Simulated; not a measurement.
# LaCuSO at fixed geometry

Aim: for LaCuSO, a database entry, slightly rescaled, find whether it is a metal or has a gap, how the charge is shared and how far the cell is from equilibrium. The atoms and the cell stay fixed.

Program: an electronic-structure code. Level of theory: DFT, r2SCAN, with U = 7.76 eV and J = 0.69 eV on Cu d, no spin polarisation, plane waves, PAW. These are calculated values, not measurements.

**Experimental background.**

From “Optimizing accuracy and efficacy in data-driven materials discovery for the solar production of hydrogen”, 2021, arxiv:2102.01154, for a bulk crystal of LaCuSO: band gap 3.1 eV.

How close the calculation comes is told below.

## 1. The system as given

The structure is tetragonal, space group P4/nmm (No. 129). The conventional cell has a = 4.015 Å, b = 4.015 Å, c = 8.558 Å, α = 90.00°, β = 90.00°, γ = 90.00°. Around O (site symmetry -4m2) lie 4 La at 2.37 Å. S (site symmetry 4mm) is surrounded by 4 Cu at 2.43 Å. La (site symmetry 4mm) has 4 O at 2.37 Å as nearest neighbours. Around Cu (site symmetry -4m2) lie 4 S at 2.43 Å.

Its coordinates follow in the input file.

Its first density is an earlier solution for the same cell, read from a checkpoint.

## 2. The run

input.yaml reads:

```yaml
crystal:
  lattice:
    - [4.0151723, 0.0, 0.0]
    - [0.0, 4.0151723, 0.0]
    - [0.0, 0.0, 8.55776015]
  atoms:
    - { symbol: O, position: [0.25, 0.75, 0.0] }
    - { symbol: O, position: [0.75, 0.25, 0.0] }
    - { symbol: S, position: [0.25, 0.25, 0.661] }
    - { symbol: S, position: [0.75, 0.75, 0.339] }
    - { symbol: La, position: [0.25, 0.25, 0.1478] }
    - { symbol: La, position: [0.75, 0.75, 0.8522] }
    - { symbol: Cu, position: [0.25, 0.75, 0.5] }
    - { symbol: Cu, position: [0.75, 0.25, 0.5] }
  symmetry: { tolerance: 0.0003 }
kpoints:
  mp_grid: { grid: [6, 6, 3], shift: [0, 0, 0] }
  band_path:
    path:
      - [0.0, 0.0, 0.0]
      - [0.0, 0.5, 0.0]
      - [0.5, 0.5, 0.0]
      - [0.0, 0.0, 0.0]
      - [0.0, 0.0, 0.5]
      - [0.0, 0.5, 0.5]
      - [0.5, 0.5, 0.5]
      - [0.0, 0.0, 0.5]
      - [0.0, 0.5, 0.0]
      - [0.0, 0.5, 0.5]
      - [0.5, 0.5, 0.0]
    npoints: 6
magnetization:
  spin_polarized: false
scf:
  occupations: { method: fermi_dirac }
  lower_state_search: "off"
  max_iter: 200
hamiltonian:
  pseudopotentials: { kind: paw }
  xc: r2scan
  hubbard:
    projectors: all-electron-ortho-atomic
    sites: [{ species: Cu, l: d, u: 7.76, j: 0.69 }]
basis:
  ecutwfc: 500
  fft_grid_basis: typed
output:
  forces: true
  stress: true
  eigenvalues: true
  bader: true
  populations: true
  elf: true
  write_potential: true
  volumetric_format: npy
  dos:
    e_range: [-12, 8]
    de: 0.05
    projected: { site_lists: { Cu: [Cu], La: [La], O: [O], S: [S] } }
checkpoint:
  read: saved_state
```

What it wrote:

```text
Warning: RAYON_NUM_THREADS=1 ignored (pool sized by the plan → 1); use --threads N
O: projections on atomic orbitals take those of the free atom [He] 2s2 2p4, of charge +0.00 (hamiltonian.pseudopotentials.projection_atoms); the dataset's partial waves leave at most 1.9e-8 of an orbital's norm unspanned inside its sphere
S: projections on atomic orbitals take those of the free atom [Ne] 3s2 3p4, of charge +0.00 (hamiltonian.pseudopotentials.projection_atoms); the dataset's partial waves leave at most 1.6e-7 of an orbital's norm unspanned inside its sphere
La: projections on atomic orbitals take those of the free atom [Kr 4d10] 4f0 5s2 5p6 5d1 6s2, of charge +0.00 (hamiltonian.pseudopotentials.projection_atoms); the dataset's partial waves leave at most 1.9e-5 of an orbital's norm unspanned inside its sphere
Cu: projections on atomic orbitals take those of the free atom [Ne] 3s2 3p6 3d10 4s1, of charge +0.00 (hamiltonian.pseudopotentials.projection_atoms); the dataset's partial waves leave at most 2.0e-6 of an orbital's norm unspanned inside its sphere
Engine: dft, aarch64-unknown-linux-gnu
Pseudopotentials: kind: paw
Pseudopotential: O, paw, valence charge 6, recommended cutoff 500 eV (meta_gga), O.paw
Pseudopotential: S, paw, valence charge 6, recommended cutoff 500 eV (meta_gga), S.paw
Pseudopotential: La, paw, valence charge 11, recommended cutoff 500 eV (meta_gga), La.paw
Pseudopotential: Cu, paw, valence charge 19, recommended cutoff 500 eV (meta_gga), Cu.paw
Functional definition: r2SCAN
  parameter k0 = 0.174
  parameter k1 = 0.065
  parameter a1 = 4.9479
  exchange = r2scan_x(k0 = k0, k1 = k1, a1 = a1)
  correlation = r2scan_c
Crystal: 8 atoms, lattice volume = 137.965 Å³
Basis set: ecut = 500 eV, 3535 PW (Γ), exchange–correlation on 120×120×256 points (64 copies of the dense FFT grid, shifted against one another)
Bands: 51, of which v1, the nominal top of the filled ones, is band 42 counted from 1 (41 counted from 0)
Symmetry: 16 space group operations
Space group: P4/nmm (ITA 129), of the structure as read, at distance tolerance 1.6e-3 Å
k-points: 20 of 108
Non-local potential: O, projectors of the file, l = 0: 2, l = 1: 2, l = 2: 1
Non-local potential: S, projectors of the file, l = 0: 2, l = 1: 2, l = 2: 2
Non-local potential: La, projectors of the file, l = 0: 3, l = 1: 2, l = 2: 2, l = 3: 3
Non-local potential: Cu, projectors of the file, l = 0: 3, l = 1: 2, l = 2: 3, l = 3: 1
PAW form: soft (Blöchl's): semilocal exchange-correlation on the pseudo side does not see the compensation charge
PAW frozen core: O, regenerated for the run's functional (the file was generated under x = pbe(κ = 0.804, μ = 0.2195149727645171), c = pbe(β = 0.06672455060314922))
PAW frozen core: S, regenerated for the run's functional (the file was generated under x = pbe(κ = 0.804, μ = 0.2195149727645171), c = pbe(β = 0.06672455060314922))
PAW frozen core: La, regenerated for the run's functional (the file was generated under x = pbe(κ = 0.804, μ = 0.2195149727645171), c = pbe(β = 0.06672455060314922))
PAW frozen core: Cu, regenerated for the run's functional (the file was generated under x = pbe(κ = 0.804, μ = 0.2195149727645171), c = pbe(β = 0.06672455060314922))
PAW one-centre angular grid: O, 302 points (default); XC on 160 Gauss nodes
PAW one-centre angular grid: S, 302 points (default); XC on 160 Gauss nodes
PAW one-centre angular grid: La, 974 points (default); XC on 160 Gauss nodes
PAW one-centre angular grid: Cu, 590 points (default); XC on 160 Gauss nodes
Initial density: read from a saved state, or passed on in memory by an earlier SCF of this step, an earlier step, the calling program or the single point that the run made first
Initial wavefunctions: pseudopotential atomic-orbital guess
Functional: x = r2scan, c = r2scan; τ floored in thin density (d = 2e-4 eV/Å³)
iter 1 solved again at ethr=2.66e-6 eV; its pass at ethr=3.10e-3 eV (dr2=2.24e-3 eV) is discarded
SCF iter   1: F=-28752.624235 eV  HF=-28752.607963 eV  |F-HF|=1.63e-2  |Δ(HF+E_count)|=         —  Δρ=3.29e-3  dr2=1.40e-3  dr2_τ=1.36e-3  ethr=2.66e-6  ⟨swp⟩=3.4  Hψ=6365  notcnv=0
preconditioner: auto → Resta (q_TF=auto, 2.512 Å⁻¹)  ε∞=6.2  [insulator: Δε(μ)=2.673 eV  Ē_g=11.082 eV  σ=0.100 eV  W_gap=1.00  n_scr=38 (ndim 8)  ℏωp=25.3 eV  f_vac=0.000  D(μ)=0.00/eV (n_scr^D=0)  ε∞_Penn≈6.2]
SCF iter   2: F=-28752.624953 eV  HF=-28752.622311 eV  |F-HF|=2.64e-3  |Δ(HF+E_count)|=   1.43e-2  Δρ=1.75e-3  dr2=4.01e-4  dr2_τ=3.98e-4  ethr=1.66e-6  ⟨swp⟩=2.0  Hψ=1940  notcnv=0
SCF iter   3: F=-28752.624867 eV  HF=-28752.625162 eV  |F-HF|=2.95e-4  |Δ(HF+E_count)|=   2.85e-3  Δρ=5.19e-4  dr2=2.47e-4  dr2_τ=1.95e-5  ethr=4.78e-7  ⟨swp⟩=2.0  Hψ=1940  notcnv=0
SCF iter   4: F=-28752.625128 eV  HF=-28752.625130 eV  |F-HF|=2.61e-6  |Δ(HF+E_count)|=   3.19e-5  Δρ=8.95e-5  dr2=9.62e-6  dr2_τ=7.81e-7  ethr=2.95e-7  ⟨swp⟩=2.0  Hψ=1896  notcnv=0
SCF iter   5: F=-28752.625108 eV  HF=-28752.625108 eV  |F-HF|=7.63e-9  |Δ(HF+E_count)|=   2.26e-5  Δρ=5.12e-5  dr2=2.75e-6  dr2_τ=2.53e-7  ethr=1.15e-8  ⟨swp⟩=2.0  Hψ=1534  notcnv=0
SCF iter   6: F=-28752.625108 eV  HF=-28752.625108 eV  |F-HF|=1.11e-7  |Δ(HF+E_count)|=   6.79e-7  Δρ=2.20e-5  dr2=6.86e-7  dr2_τ=4.03e-8  ethr=3.28e-9  ⟨swp⟩=2.1  Hψ=1408  notcnv=0
SCF iter   7: F=-28752.625109 eV  HF=-28752.625109 eV  |F-HF|=2.08e-8  |Δ(HF+E_count)|=   2.49e-7  Δρ=9.61e-6  dr2=1.02e-7  dr2_τ=7.29e-9  ethr=8.16e-10  ⟨swp⟩=2.1  Hψ=1634  notcnv=0
SCF iter   8: F=-28752.625109 eV  HF=-28752.625109 eV  |F-HF|=3.82e-10  |Δ(HF+E_count)|=   5.81e-8  Δρ=1.25e-6  dr2=1.96e-9  dr2_τ=1.21e-10  ethr=1.19e-10  ⟨swp⟩=10.6  Hψ=7262  notcnv=0
SCF 1 converged in 8 iterations: F = -28752.625109 eV  dr2 = 1.96e-9
NSCF: frozen V_eff on 61 k-points
SCF converged after 8 iterations
Free energy (F): -28752.625109 eV
Harris-Foulkes:  -28752.625109 eV  (|F-HF|=3.82e-10)
Internal energy: -28752.625108 eV  (E = F + TS)
E sigma→0 (E₀):  -28752.625108 eV
Entropy (-TS):   -0.000000 eV (-0.000 meV/atom)
Fermi energy:    11.748517 eV
--- Per-component energies (eV) ---
  E_band       = -1002.104942
  E_kinetic    = 1556.101019
  E_local      = -14021.325174  (includes V_loc(G=0)·N_el)
  E_nonlocal   = 1166.626714
  E_hartree    = 6264.647727
  E_xc         = -762.336093
  E_vxc        = -969.255280  (∫ρ·V_xc dr)
  E_hubbard    = 0.690413  (on-site DFT+U / exact-exchange correction)
  E_vhub       = -68.621230  (the Hubbard potential's part of the band-sum identity)
  E_paw        = -15802.469109  (= ΣΔE_a)
  E_vpaw       = -1250.679663  (= ΣTr[D̂ρ^β])
  E_aug_tail   = 0.002296  (compensation charges beyond the density's cutoff)
  E_vtau       = 55.750702  (kinetic-family band-sum trace: ∫τ·v_τ [+ j·A + Jᵃ·Aᵃ] dr)
  E_ewald      = -7153.814295
  E_core_change = -0.748607  (= ΣΔE_core)
  E_smearing   = -0.000000  (= −TS)
  E_closure    = -0.000000  (closes the sum)
  Σ components = -28752.625109   (vs F -28752.625109, Δ=0.00e0)
--- DFT+U+J on-site energies (Liechtenstein; fll double counting; per corrected site; eV) ---
  site 6 (l=d): U=7.7600  J=0.6900  Tr N=9.9013  E_int=328.810549  E_dc=328.465342  E_U=0.345207
  site 7 (l=d): U=7.7600  J=0.6900  Tr N=9.9013  E_int=328.810549  E_dc=328.465342  E_U=0.345207
--- Forces (eV/Å), atoms counted from 1 ---
  atom   1  O      0.00000000     0.00000000     0.00000000
  atom   2  O     -0.00000000     0.00000000    -0.00000000
  atom   3  S     -0.00000000     0.00000000     0.08733094
  atom   4  S      0.00000000     0.00000000    -0.08733094
  atom   5  La    -0.00000000     0.00000000    -0.29998768
  atom   6  La     0.00000000     0.00000000     0.29998768
  atom   7  Cu     0.00000000     0.00000000     0.00000000
  atom   8  Cu    -0.00000000     0.00000000    -0.00000000
  max |Σ_I F_I| component: 5.55e-17 eV/Å
--- Stress (GPa, compression-positive) ---
       -1.178570       0.000000      -0.000000
        0.000000      -1.178570       0.000000
       -0.000000       0.000000       0.093947
  P = ⅓ Tr σ = -0.7544 GPa (-7.544 kbar)
--- Band table (eV; the first three rows and the last of 20) ---
  k-point 0: bands = ["-103.4469", "-103.4450", "-59.3426", "-59.3398", "-59.3284", "-59.3284", "-59.3133", "-59.3133", "-21.8488", "-21.6307", "-8.9701", "-7.6349", "-5.1994", "-5.1994", "-4.9824", "-4.7621", "-4.7621", "-3.8655", "-2.4278", "-2.1782", "4.9184", "4.9901", "5.1863", "5.1863", "5.5797", "6.1850", "6.1850", "6.5086", "6.6415", "6.6524", "6.8372", "6.8372", "6.9156", "7.2502", "7.5621", "8.3098", "8.3098", "8.3729", "8.3729", "10.2194", "10.3573", "10.3573", "13.0297", "13.3978", "13.5895", "13.7099", "14.4976", "14.6162", "14.6162", "14.6933", "14.6933"]
  k-point 1: bands = ["-103.4469", "-103.4450", "-59.3426", "-59.3398", "-59.3284", "-59.3284", "-59.3133", "-59.3133", "-21.8483", "-21.6315", "-8.9686", "-7.6349", "-5.2001", "-5.2001", "-5.0293", "-4.7614", "-4.7614", "-3.7454", "-2.6003", "-2.0783", "4.7762", "5.1002", "5.1737", "5.1737", "5.5797", "6.1904", "6.1904", "6.4130", "6.5032", "6.7491", "6.9038", "6.9038", "6.9150", "7.2502", "7.9423", "7.9423", "7.9859", "8.7568", "8.7568", "9.8214", "10.2561", "10.2561", "13.1094", "13.5758", "13.6868", "13.7047", "14.4961", "14.6745", "14.6745", "14.7110", "14.7110"]
  k-point 2: bands = ["-103.4466", "-103.4450", "-59.3424", "-59.3400", "-59.3275", "-59.3275", "-59.3144", "-59.3144", "-21.8208", "-21.6315", "-8.9986", "-7.9797", "-5.1571", "-5.0842", "-5.0010", "-4.7833", "-4.7767", "-3.5641", "-2.4907", "-2.1665", "5.0023", "5.1423", "5.2059", "5.2430", "5.6727", "6.0786", "6.0787", "6.4692", "6.7493", "6.8378", "6.8503", "6.8680", "7.0507", "7.0567", "7.4527", "7.7228", "8.1175", "8.4952", "8.6165", "9.7688", "10.0554", "10.2421", "13.4085", "13.6398", "14.0268", "14.2187", "14.4198", "14.5458", "14.5473", "14.6190", "14.6702"]
  k-point 19: bands = ["-103.4472", "-103.4472", "-59.3412", "-59.3412", "-59.3299", "-59.3299", "-59.3120", "-59.3120", "-21.6284", "-21.6284", "-9.2689", "-9.2689", "-5.2230", "-5.2230", "-5.1998", "-5.1998", "-3.2057", "-3.2057", "-2.2170", "-2.2170", "4.7363", "4.7363", "5.9875", "5.9875", "6.0673", "6.0673", "6.0905", "6.0905", "6.6275", "6.6275", "6.6841", "6.6841", "7.7815", "7.7815", "7.9815", "7.9815", "8.1726", "8.1726", "8.2415", "8.2415", "8.4258", "8.4258", "14.2424", "14.2424", "14.4496", "14.4496", "14.6340", "14.6340", "14.7220", "14.7220", "14.7806"]
Occupation matrices written to <dir>
--- Löwdin populations: 8 sites ---
  site symbol       q [e]
     0      O      6.5389
     1      O      6.5389
     2      S      6.6786
     3      S      6.6786
     4     La     10.1528
     5     La     10.1528
     6     Cu     18.4588
     7     Cu     18.4588
  spilling = 0.004069 (of n_electrons = 84.000000)
--- Bader charges: 8 sites ---
  site symbol  charge [e]  shift [e]
     0      O     -1.3373     0.0003
     1      O     -1.3373     0.0003
     2      S     -1.1208     0.0021
     3      S     -1.1208     0.0021
     4     La      2.0690     0.0003
     5     La      2.0690     0.0003
     6     Cu      0.3891     0.0021
     7     Cu      0.3891     0.0021
  estimated error of the sums over rays = 3.2e-4 e
```

Run time: 1.9 min. Hardware: 1 thread of an Arm CPU, shared host; peak memory 1.1 GiB.

## 3. Forces on the atoms, stress on the cell

The largest forces, with each atom's nearest neighbour:

| atom | force (eV/Å) | nearest | distance (Å) | direction |
| --- | --- | --- | --- | --- |
| La5 | 0.300 | O1 | 2.37 | (others are as near) |
| La6 | 0.300 | O1 | 2.37 | (others are as near) |
| S3 | 0.087 | Cu7 | 2.43 | (others are as near) |
| S4 | 0.087 | Cu7 | 2.43 | (others are as near) |

Diagonalising the stress gives -1.18, -1.18, 0.09 GPa, so P = -0.75 GPa (positive in compression).

## 4. Bands along the path

bands.tsv at the labelled points (eV, zero at the valence-band top on the mesh):

| point | band 40 | band 41 | band 42 | band 43 | band 44 | band 45 |
| --- | --- | --- | --- | --- | --- | --- |
| Γ | -0.14 | 0.00 | 0.00 | 2.67 | 3.04 | 3.23 |
| X | -0.89 | -0.87 | -0.87 | 3.29 | 3.29 | 3.67 |
| M | -2.12 | -1.91 | -1.91 | 3.81 | 3.81 | 4.05 |
| Γ | -0.14 | 0.00 | 0.00 | 2.67 | 3.04 | 3.23 |
| Z | -0.69 | -0.14 | -0.14 | 2.79 | 3.16 | 3.37 |
| R | -0.83 | -0.82 | -0.82 | 3.37 | 3.37 | 3.70 |
| A | -2.11 | -1.94 | -1.94 | 3.91 | 3.91 | 4.11 |
| Z | -0.69 | -0.14 | -0.14 | 2.79 | 3.16 | 3.37 |
| X | -0.89 | -0.87 | -0.87 | 3.29 | 3.29 | 3.67 |
| R | -0.83 | -0.82 | -0.82 | 3.37 | 3.37 | 3.70 |
| M | -2.12 | -1.91 | -1.91 | 3.81 | 3.81 | 4.05 |

The same bands between the corners:

```
distance (1/Å)  band 42  band 43
          0.00     0.00     2.67
          0.26    -0.11     3.05
          0.52    -0.44     3.26
          0.78    -0.87     3.29
          1.04    -1.00     3.43
          1.30    -1.53     3.58
          1.56    -1.91     3.81
          1.93    -1.23     3.51
          2.30    -0.50     3.53
          2.67     0.00     2.67
          2.79    -0.03     2.70
          2.92    -0.10     2.75
          3.04    -0.14     2.79
          3.30    -0.27     3.15
          3.56    -0.55     3.34
          3.82    -0.82     3.37
          4.08    -1.04     3.61
          4.34    -1.67     3.80
          4.60    -1.94     3.91
          4.97    -1.30     3.67
          5.34    -0.38     3.54
          5.71    -0.14     2.79
          6.00    -0.23     3.11
          6.29    -0.46     3.27
          6.57    -0.87     3.29
          6.70    -0.86     3.31
          6.82    -0.83     3.35
          6.94    -0.82     3.37
          7.23    -1.04     3.56
          7.52    -1.56     3.63
          7.81    -1.91     3.81
```

## 5. Density of states

States per cell by energy window, from dos.tsv and pdos.tsv (tetrahedra; eV from the Fermi level):

| from | to | total | Cu d | La d | La f | O p | S p |
| --- | --- | --- | --- | --- | --- | --- | --- |
| -5.5 | -5.0 | 6.07 | 4.96 | 0.23 | 0.01 | 0.40 | 0.30 |
| -5.0 | -4.5 | 6.06 | 2.12 | 0.77 | 0.06 | 2.30 | 0.47 |
| -4.5 | -4.0 | 4.40 | 0.59 | 0.54 | 0.09 | 2.15 | 0.70 |
| -4.0 | -3.5 | 3.58 | 0.50 | 0.29 | 0.10 | 1.74 | 0.71 |
| -3.5 | -3.0 | 3.01 | 0.36 | 0.13 | 0.10 | 1.65 | 0.58 |
| -3.0 | -2.5 | 2.44 | 0.46 | 0.08 | 0.06 | 0.54 | 1.19 |
| -2.5 | -2.0 | 2.82 | 0.61 | 0.09 | 0.05 | 0.18 | 1.77 |
| -2.0 | -1.5 | 1.34 | 0.26 | 0.04 | 0.02 | 0.08 | 0.90 |
| -1.5 | -1.0 | 0.04 | 0.01 | 0.00 | 0.00 | 0.00 | 0.03 |
| -1.0 | -0.5 | 0.00 | 0.00 | 0.00 | 0.00 | 0.00 | 0.00 |
| -0.5 | 0.0 | 0.00 | 0.00 | 0.00 | 0.00 | 0.00 | 0.00 |
| 0.0 | 0.5 | 0.00 | 0.00 | 0.00 | 0.00 | 0.00 | 0.00 |
| 0.5 | 1.0 | 0.00 | 0.00 | 0.00 | 0.00 | 0.00 | 0.00 |
| 1.0 | 1.5 | 0.02 | 0.00 | 0.01 | 0.00 | 0.00 | 0.00 |
| 1.5 | 2.0 | 0.75 | 0.01 | 0.25 | 0.23 | 0.01 | 0.03 |
| 2.0 | 2.5 | 4.66 | 0.05 | 1.59 | 1.63 | 0.10 | 0.18 |

On the mesh the valence top lies at -1.39 eV and the conduction bottom at 1.28 eV on this scale. The bands computed are complete only to about 2.9 eV above the Fermi level.

## 6. Charges

Gathered by element (positive charge: electrons given up): Löwdin charges also hold the electrons that the projection spills.

| element | atoms | Bader charge (e) | Bader volume (Å³) | Löwdin charge (e) |
| --- | --- | --- | --- | --- |
| O | 2 | -1.34 | 13.0 | -0.54 |
| S | 2 | -1.12 | 23.6 | -0.68 |
| La | 2 | +2.07 | 19.2 | +0.85 |
| Cu | 2 | +0.39 | 13.2 | +0.54 |

The Löwdin projection spills 0.4 % of the electrons and depends on the orbitals chosen; where it disagrees with Bader's partition, neither is an observable.

Eigenvalues of the corrected shells' occupation matrices:

| atom | shell | spin | eigenvalues |
| --- | --- | --- | --- |
| Cu7 | d | each | 0.99 0.99 0.99 0.99 0.99 |
| Cu8 | d | each | 0.99 0.99 0.99 0.99 0.99 |

## 7. Real-space fields

Maps in the plane spanned by a and b at height 0.500 along c (axes of the input's cell), one cell: a runs left to right (12 points from zero), b bottom to top (12 points), 90° apart. Near the nuclei they are pseudo-fields.

Valence density. Values in e/Å³, 12 rows by 12 columns:
```
 0.19  0.41  1.43  2.47  1.43  0.41  0.19  0.16  0.17  0.18  0.17  0.16
 0.28  1.43 10.00 24.70 10.00  1.43  0.28  0.17  0.17  0.17  0.17  0.17
 0.34  2.47 24.70 70.70 24.70  2.47  0.34  0.18  0.17  0.18  0.17  0.18
 0.28  1.43 10.00 24.70 10.00  1.43  0.28  0.17  0.17  0.17  0.17  0.17
 0.19  0.41  1.43  2.47  1.43  0.41  0.19  0.16  0.17  0.18  0.17  0.16
 0.16  0.19  0.28  0.34  0.28  0.19  0.16  0.19  0.28  0.34  0.28  0.19
 0.19  0.16  0.17  0.18  0.17  0.16  0.19  0.41  1.43  2.47  1.43  0.41
 0.28  0.17  0.17  0.17  0.17  0.17  0.28  1.43 10.00 24.70 10.00  1.43
 0.34  0.18  0.17  0.18  0.17  0.18  0.34  2.47 24.70 70.70 24.70  2.47
 0.28  0.17  0.17  0.17  0.17  0.17  0.28  1.43 10.00 24.70 10.00  1.43
 0.19  0.16  0.17  0.18  0.17  0.16  0.19  0.41  1.43  2.47  1.43  0.41
 0.16  0.19  0.28  0.34  0.28  0.19  0.16  0.19  0.28  0.34  0.28  0.19
```

ELF. Ten even steps from '0' (0.12) to '9' (0.93):
```
000100000100
003630002320
016961013331
003630002320
000100000100
000000000000
000100000100
002320003630
013331016961
002320003630
000100000100
000000000000
```

Atoms within 0.2 Å of the plane, in fractions of a and b: Cu at (0.25, 0.75), Cu at (0.75, 0.25).

At the density minimum on some short contacts:

| contact | length (Å) | minimum at (fraction) | density (e/Å³) | ELF |
| --- | --- | --- | --- | --- |
| O1–La5 | 2.373 | 0.45 | 0.455 | 0.22 |
| S3–Cu7 | 2.435 | 0.55 | 0.377 | 0.18 |
| Cu7–Cu8 | 2.839 | 0.50 | 0.159 | 0.13 |

## 8. What came out

```
           quantity                                   value
      largest force                        0.300 eV/Å on La
           pressure                                -0.8 GPa
gap (mesh and path)                         2.67 eV, direct
      Bader charges  O -1.34, S -1.12, La +2.07, Cu +0.39 e
```

In words: There is a gap of 2.67 eV, direct at the points sampled; within 0.7 eV of the edges the states project mainly on S p (67 %) and Cu d (20 %) below and La d (33 %) and La f (30 %) above. At -0.8 GPa the cell is stretched and would shrink, and unequal principal stresses would change its shape. By Bader's partition La gives up most (+2.07 e) and O takes most (-1.34 e). La feels the largest force, 0.30 eV/Å, so the positions are not relaxed.

A measured gap of LaCuSO is 3.1 eV (quoted in “Optimizing accuracy and efficacy in data-driven materials discovery for the solar production of hydrogen”, 2021, arxiv:2102.01154); the calculated 2.67 eV misses it by -13.8 %. The calculation is for zero temperature, without spin-orbit coupling, at a pressure of -0.8 GPa, and reads a Kohn-Sham gap on the points sampled.
